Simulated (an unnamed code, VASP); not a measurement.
## CsI in VASP and in the unnamed code

```xyz
2
Lattice="4.5033 0.0000 0.0000 0.0000 4.5033 0.0000 0.0000 0.0000 4.5033" Properties=species:S:1:pos:R:3 pbc="T T T"
Cs    0.0000    0.0000    0.0000
I     2.2517    2.2517    2.2517
```

Alike in both runs: functional PBEsol; k mesh 6 × 6 × 6; occupations gaussian, width 0.02 eV; no spin polarisation.

The unnamed code relaxed the structure, and its values are those at the end. VASP's run is a single point on that final structure, the one shown.

|  | VASP | unnamed code |
| --- | --- | --- |
| version | VASP 6.6.1 | unnamed code |
| potentials or method | VASP PAW PBE potentials, release 64 (Cs_sv, I) | scalar-relativistic, plane waves, PAW |
| plane-wave cutoff (eV) | 520 | 420 |
| valence electrons in the cell | 16 | 26 |

VASP gave:

```
gap on the k mesh at the Fermi level (eV) : 3.84
least direct gap on the mesh (eV)         : 3.92
pressure (GPa)                            : 0.1
```

Task: Estimate the unnamed code's values.

Result: gap on the k mesh at the Fermi level (eV): 3.85; least direct gap on the mesh (eV): 3.93; pressure (GPa): 0.0.

The two sets of potentials don't hold the same shells in valence.

Caveats: the PAW data sets were made with another functional, which shifts forces and pressure a little (VASP); spin-orbit coupling is left out, which moves the levels of the heavy elements. A k mesh can miss the band edges. PBEsol gaps usually lie below the measured ones, often by a third to a half.

Cost of the runs:

- unnamed code: 9.3 s of wall time on 1 thread of an Arm Neoverse V1, started by `dft run input.yaml --threads 1 --pin off --max-ram 2560MiB --backend cpu --events-out ev --progress --plain --runs-dir out`.

Each run was timed once on a shared host, so it is rough. The unnamed code's time covers its whole relaxation, of 4 steps. The unnamed code was a development build.
